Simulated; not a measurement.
# Al2ZnSe4: the relaxed cell by functional

The starting cell is an entry of the Crystallography Open Database (1955):

```
Al Zn Se
1.0
    -2.75150    2.75150    5.45000
     2.75150   -2.75150    5.45000
     2.75150    2.75150   -5.45000
Al Zn Se
2 1 4
Direct
  0.75000 0.25000 0.50000
  0.50000 0.50000 0.00000
  0.00000 0.00000 0.00000
  0.38000 0.39000 0.51000
  0.61000 0.12000 0.99000
  0.88000 0.87000 0.49000
  0.13000 0.62000 0.01000
```

Atoms and cell were relaxed at zero pressure with plane-wave PAW DFT (one set of PAW datasets, made under PBE, for all functionals; 420 eV; 6×6×6 Γ-centred mesh, fermi-dirac occupations of width 0.020 eV; no spin polarisation, no spin-orbit coupling, no dispersion correction), keeping the symmetry (I-4, No. 82).

**Question.** How do the functionals compare with each other and with the entry?

**Answer.** The relaxed conventional cells:

| functional | a (Å) | c (Å) | volume (Å³/atom) | formation energy (eV/atom) |
| --- | --- | --- | --- | --- |
| LDA | 5.449 | 10.732 | 22.76 | -0.808 |
| PBEsol | 5.515 | 10.831 | 23.53 | -0.795 |
| PBE | 5.626 | 10.987 | 24.84 | -0.834 |
| the entry | 5.503 | 10.900 | 23.58 | – |

LDA gives the smallest volume and PBE the largest, 9.2 % more, the usual order, since LDA overbinds and PBE's gradient terms loosen the lattice. Against the entry's volume: LDA -3.5 %, PBEsol -0.2 %, PBE +5.4 %. No verdict is drawn from this: the entry is old or was flagged in a check, so the entry may be off as well as the functionals. The formation energies span 0.04 eV an atom, lowest under PBE.

Caveats: each relaxation keeps the start's symmetry, so a distorted cell may lie lower; computed cells are at 0 K with fixed nuclei, while the entry holds thermal expansion, often some tenths of a per cent in volume and more in soft crystals; formation energies are at zero smearing against the elements' usual phases under the same functional, gases as free molecules, uncorrected.

Time and hardware: 4 timed runs behind this (inputs of 7 atoms) took 52 to 69 s of wall time each, on 2 threads of Intel Xeon Platinum 8488C (Sapphire Rapids). Launch command: `dft run input.yaml --threads 2 --pin off --max-ram 5632MiB --backend cpu --events-out ev --progress --plain --runs-dir out`. The hosts were shared, and the program was a development build.
